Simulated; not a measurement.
Runs of the program on SnPbSe2. The structure is trigonal, space group R-3m (No. 166). The conventional cell has a = 4.315 Å, b = 4.315 Å, c = 21.134 Å, α = 90.00°, β = 90.00°, γ = 120.00°. Pb (site symmetry -3m) has 6 Se at 3.08 Å as nearest neighbours. Sn (site symmetry -3m) is surrounded by 6 Se at 3.02 Å. Se (site symmetry 3m) is surrounded by 3 Sn at 3.02 Å and 3 Pb at 3.08 Å. The cell comes from a database or a generator and needn't be the stable form of this composition.

```csv
level,gap on the mesh (eV),pressure (GPa),relaxed volume (Å³/atom)
r2SCAN+D3(BJ),0.04,0.0,27.86
r2SCAN,0.12,0.0,(a)
r2SCAN+D4,0.07,0.0,(b)
r2SCAN+D3(BJ)-ATM,0.06,0.0,27.96
r2SCAN+rVV10,0.01,0.0,27.88
```

Alike in all rows: task relaxation of cell and atoms; potentials or basis built-in PAW; no spin polarisation; cell relaxed; k mesh 7 × 7 × 7; cutoff (eV) 500; smearing fermi-dirac 0.05 eV.

Estimate the missing entries.

(a) 28.37; (b) 28.01.

Caveats: odd divisions of the mesh miss points on the zone boundary, where band edges often lie, so the gap on the mesh can be too wide; the plane-wave basis is chosen anew once the cell has moved, so the energies of steps on either side of that aren't comparable; spin-orbit coupling is left out, which as a rule narrows the gap of such compounds by several tenths of an eV; the PAW data sets come from PBE, with cores solved anew for the run's functional, which leaves a small shift of forces and pressure; the dispersion damping was fitted for another functional or another form of the correction (some runs).

A k mesh can miss the band edges, and the runs leave out spin-orbit coupling on Pb, Se, Sn.

Run times: 5 timed runs behind this (inputs of 4 atoms) took 54 to 81 s of wall time each (median 60 s), on 2 threads of Arm Neoverse V2. Of these: r2SCAN cell relaxation, 54 s; r2SCAN+D4 cell relaxation, 60 s; r2SCAN+D3(BJ) cell relaxation, 66 s. Launch command: `dft run input.yaml --threads 2 --pin off --max-ram 5632MiB --backend cpu --events-out ev --progress --plain --runs-dir out`. The times give a sense of scale, and aren't a controlled comparison. The hosts were shared with other jobs. The program was a development build.
